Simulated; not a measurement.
# HfOs (Pm-3m): equation of state

Aim: energy against volume of HfOs in PBE, for its equilibrium volume and stiffness.

Everything below comes from runs of the program. Logs are shortened: lines on timing, memory, paths and dates and some standing lists are left out, and cuts for length are marked.

## (1) The crystal as given

It takes space group Pm-3m (No. 221, cubic). Conventional cell: a = 3.239 Å, b = 3.239 Å, c = 3.239 Å, α = 90.00°, β = 90.00°, γ = 90.00°. Os (site symmetry m-3m) is surrounded by 8 Hf at 2.81 Å. Hf (site symmetry m-3m) has 8 Os at 2.81 Å as nearest neighbours.

## (2) Equation of state, PBE

Potentials or basis: all-electron LAPW, scalar-relativistic.

This step only gathers the single runs of the series.

Results:

- Equilibrium volume: 17.33 Å³/atom
- Bulk modulus: 222 GPa
- Pressure derivative of the bulk modulus: 4.0

Energy against volume, from the lowest point:
```tsv
volume (Å³/atom)	energy (meV/atom)
15.971	84.16
16.311	45.66
16.651	19.51
16.990	4.64
17.330	0.00
17.670	4.58
18.010	17.45
```

Cost: the PBE equation of state behind this (2 atoms in its input) took 1.7 min (wall time) on one thread of Intel Xeon Platinum 8488C (Sapphire Rapids). The host was shared with other jobs. The program was a development build.
